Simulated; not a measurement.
# Equation of state of LaI

```cif
data_structure
_symmetry_space_group_name_H-M 'P6_3/mmc'
_symmetry_Int_Tables_number 194
_cell_length_a 3.9292
_cell_length_b 3.9292
_cell_length_c 9.7120
_cell_angle_alpha 90.000
_cell_angle_beta 90.000
_cell_angle_gamma 120.000
_cell_volume 129.85
loop_
_atom_site_label
_atom_site_type_symbol
_atom_site_symmetry_multiplicity
_atom_site_Wyckoff_symbol
_atom_site_fract_x
_atom_site_fract_y
_atom_site_fract_z
_atom_site_occupancy
La1 La 2 a 0.00000 0.00000 0.00000 1
I1 I 2 c 0.33333 0.66667 0.25000 1
```

The runs use the primitive cell with vectors (3.929, 0.000, 0.000), (-1.965, 3.403, 0.000), (0.000, 0.000, 9.712) Å, to which the k mesh refers.

It takes space group P6_3/mmc (No. 194, hexagonal). The conventional cell has a = 3.929 Å, b = 3.929 Å, c = 9.712 Å, α = 90.00°, β = 90.00°, γ = 120.00°. La (site symmetry -3m) has 6 I at 3.32 Å as nearest neighbours. I (site symmetry -6m2) has 6 La at 3.32 Å as nearest neighbours.

The cell is COD entry 4343902, as deposited and not checked against the literature; nothing was relaxed.

Spin–orbit coupling is left out, though it moves levels of the heavy atoms by tenths of an eV or more.

All numbers are computed: DFT, PBEsol, all-electron LAPW, scalar-relativistic; DFT, PBEsol, PAW with the program's default frozen-core files, scalar-relativistic.

For LAPW: a Γ-centred 8×8×3 k mesh, Fermi–Dirac smearing of 0.02 eV, basis error target 1 meV/atom, no spin polarisation. PAW takes a cutoff of 420 eV at this cell (files made with PBE, cores remade for this functional). The runs share mesh, smearing and spin set-up. Plane-wave (PAW) pressures include the program's estimate of the Pulay term.

The cell above is scaled evenly, with fractional coordinates and shape held.

```tsv
V/V(cell)	V (Å³/atom)	P, LAPW (GPa)	P, PAW (GPa)	free energy over the lowest listed, PAW (meV/atom)
0.9400	30.515	1.27	1.24	2.7
0.9600	31.164	0.13	0.10	0.0
0.9800	31.814	-0.88	-0.91	1.7
0.9900	32.138	-1.34	-1.37	4.0
1.0000	32.463	-1.77	-1.80	7.2
1.0100	32.788	-2.18	-2.20	11.3
1.0200	33.112	-2.56	-2.58	16.1
1.0400	33.761	-3.25	-3.27	28.0
1.0600	34.411	-3.87	-3.89	42.6
```

Question: What do Birch–Murnaghan fits to the pressures give?

Answer: LAPW: V0 = 31.24 Å³/atom, B0 = 51 GPa, B0′ = 5.0; PAW: V0 = 31.22 Å³/atom, B0 = 51 GPa, B0′ = 5.0.

PAW's V0 lies -0.06 % from the all-electron value and its B0 0.1 %. With shape and internal coordinates held, B0 is an upper bound to the relaxed modulus.

Cost: 18 timed runs behind this (inputs of 4 atoms) took 5 to 38 s of wall time each (median 18 s), on one thread of Arm Neoverse V2 or Intel Xeon 6975P-C (Granite Rapids). Launch command: `dft run input.yaml --threads 1 --pin off --max-ram 4096MiB --backend cpu --events-out ev --progress --plain --runs-dir out`. The hosts were shared, and the program was a development build.
